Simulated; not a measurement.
**CaCrO4: field gradients at two levels of theory**

Cell: an entry of the Crystallography Open Database (COD) whose atoms were relaxed with PBE, the cell held.

```cif
data_CaCrO4
_symmetry_space_group_name_H-M 'I4_1/amd:1'
_symmetry_Int_Tables_number 141
_cell_length_a 7.2500
_cell_length_b 7.2500
_cell_length_c 6.3400
_cell_angle_alpha 90.000
_cell_angle_beta 90.000
_cell_angle_gamma 90.000
loop_
_atom_site_label
_atom_site_type_symbol
_atom_site_symmetry_multiplicity
_atom_site_Wyckoff_symbol
_atom_site_fract_x
_atom_site_fract_y
_atom_site_fract_z
Ca Ca 4 a 0.0000 0.0000 0.0000
Cr Cr 4 b 0.0000 0.0000 0.5000
O O 16 h 0.0000 0.1806 0.3410
```

One atom of each set is listed; the run and its k-mesh use a cell of 12 atoms with edges of 6.03, 6.03, 6.03 Å.

First run. Level of theory: DFT, PBE, plane waves and PAW, scalar-relativistic, 420 eV cutoff, Γ-centred 4×4×4 k-points, Fermi–Dirac smearing 0.02 eV.

| site | V_zz (10²¹ V/m²) | η |
| --- | --- | --- |
| Ca | 1.24 | 0.00 |
| Cr | -1.35 | 0.00 |
| O | 3.29 | 0.22 |

Second run. The same atoms and settings, except that the functional is r2SCAN and the cutoff is 500 eV.

(1) Given the first result, estimate the second.

Results:

(1) 

| site | V_zz | η | change of V_zz |
| --- | --- | --- | --- |
| Ca | 1.20 | 0.00 | -0.04 |
| Cr | -1.44 | 0.00 | -0.09 |
| O | 3.72 | 0.13 | +0.43 |

The largest change of V_zz is on O, from 3.29 to 3.72. In per cent, |V_zz| changes by -3 on Ca, +7 on Cr, +13 on O (all sites that start above 0.5).

The database entry as given showed forces above 3 eV/Å or a pressure above 30 GPa, though relaxing it moves no atom far.
For the second run: The largest force is 0.5 eV/Å, so the atoms aren't at the calculated equilibrium and relaxing them would move these values.

Of two timed runs behind this (inputs of 12 atoms), the shorter took 24 s of wall time and the longer 34 s, on one thread of Arm Neoverse V2. Launch command: `dft run input.yaml --threads 1 --pin off --max-ram 2560MiB --backend cpu --events-out ev --progress --plain --runs-dir out`. The hosts were shared, and the program was a development build.
